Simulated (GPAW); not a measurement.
Runs of GPAW 26.7.0 on As. It takes space group R-3m (No. 166, trigonal). The conventional cell has a = 3.762 Å, b = 3.762 Å, c = 10.542 Å, α = 90.00°, β = 90.00°, γ = 120.00°. Around As (site symmetry 3m) lie 3 As at 2.51 Å. 

```tsv
task	level	potentials or basis	spin	cell	optimizer	fmax	max steps	band path	band points	gap on the mesh (eV)	pressure (GPa)	relaxed volume (Å³/atom)	largest force (eV/Å)
relaxation of cell and atoms	AM05	PAW data sets generated in the run's folder for this functional, pw	off	relaxed	BFGS	0.02 eV/Å	40	-	-	none	0.1	(a)	0.02
band structure	BP86	PAW data sets generated in the run's folder for this functional, pw	SOC, no magnetisation	as given	-	-	-	GLB1,BZGX,QFP1Z,LP	60	-	4.7	-	0.36
relaxation of cell and atoms	LDA	the program's PAW data sets (release 1.2.1) made for this functional, pw	off	relaxed	LBFGS	0.02 eV/Å	100	-	-	none	0.0	20.56	-
relaxation of cell and atoms	revTPSS	GPAW PAW data sets (gpaw-data 1.2.1), pw	off	relaxed to 2 GPa	BFGS	0.02 eV/Å	40	-	-	none	2.1	-	0.02
```

Alike in all rows: k mesh 6 × 6 × 6; cutoff (eV) 600; smearing fermi-dirac 0.05 eV.

Estimate the missing entries.

(a) 21.06.

Caveats: the real-space grid changes only in steps as the cell moves (some runs); spin-orbit coupling was added after a scalar SCF, so levels and gaps hold it while energy, forces, pressure and moments don't (some runs); this program's spin-orbit splittings come out too wide for heavy elements (some runs); the PAW data sets were made with another functional, which shifts forces and pressure a little (some runs).

A k mesh can miss the band edges, and rows without SOC leave out spin-orbit coupling on As.

A gap of «none» marks a metal or a gap under the smearing width.

Runs at the PBE level aren't shown here.

Wall time of the runs with 2 atoms in the input: BP86 band structure, 29 s; LDA cell relaxation, 79 s; AM05 cell relaxation, 2 min; revTPSS cell relaxation, 22 min. They ran on one thread of Arm Neoverse V1. Each time covers all that its run computed. The hosts were shared with other jobs.
